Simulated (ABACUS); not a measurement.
TiS2: equation of state with PBEsol

TiS2:

```
CELL_PARAMETERS angstrom
3.41200 0.00000 0.00000
-1.70600 2.95488 0.00000
0.00000 0.00000 5.69500
ATOMIC_POSITIONS crystal
Ti 0.00000 0.00000 0.00000
S 0.66667 0.33333 0.75000
S 0.33333 0.66667 0.25000
```

```
Program             : ABACUS 3.10.1
Task                : equation of state
Functional          : PBEsol
Potentials or basis : PseudoDojo NC SR 0.4.1 PBEsol standard
Cutoff              : 1143 eV
Density cutoff      : 4572 eV
Basis               : plane waves
k mesh              : 9 × 9 × 5
Occupations         : fermi-dirac, width 0.05 eV
Spin                : no spin polarisation
```

- Equilibrium volume: 18.45 Å³/atom
- Bulk modulus at fixed shape and positions: 104 GPa
- Pressure derivative of the bulk modulus: 4.0

Energy against volume, from the lowest point:
```tsv
volume (Å³/atom)	energy (meV/atom)
17.991	3.71
18.374	0.00
18.756	1.57
19.139	7.90
19.522	18.51
19.905	32.99
20.287	50.96
```

All runs of the series together: 8.2 min on 4 threads of AMD EPYC 7R43 64-Core Processor (Zen 3), on a shared host.

Caveat: the cell was scaled at fixed shape and fractional positions, which overstates the stiffness of a crystal with free parameters, most of all of layers and chains.
